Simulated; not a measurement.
A run of the program:

input.yaml

```yaml
crystal:
  lattice:
    - [4.0620253061, 0.0, 0.0]
    - [-2.0310126531, 3.5178171059, 0.0]
    - [0.0, 0.0, 5.40910811]
  atoms:
    - { symbol: Ba, position: [0.0, 0.0, 0.0] }
    - { symbol: Si, position: [0.3333333333, 0.6666666667, 0.43576415] }
    - { symbol: Si, position: [0.6666666667, 0.3333333333, 0.56423585] }
hamiltonian:
  xc: { exchange: pbe, correlation: pbe, exx: { coeff: 0.25, omega: 0.2 } }
  pseudopotentials: { kind: paw }
kpoints:
  mp_grid: { grid: [4, 4, 3] }
scf:
  occupations: { method: fermi_dirac, width: 0.05 }
output:
  forces: true
  stress: true
  eigenvalues: true
  write_density: true
  write_potential: true
  elf: true
  volumetric_format: npy
```

Potentials or basis: built-in PAW.

Run with:

```console
$ dft run input.yaml --threads 2 --pin off --max-ram 5632MiB --backend cpu --events-out ev --progress --plain --runs-dir out
```

Hardware: 2 threads of Arm Neoverse V1, on a shared host.

Task: How long does it take, and how much memory?

Result: Wall time 15 s on 2 threads of Arm Neoverse V1 (shared host), peak memory 0.82 GiB. Counts: scf iterations 20, plane waves 1507, k points 9, bands 13.
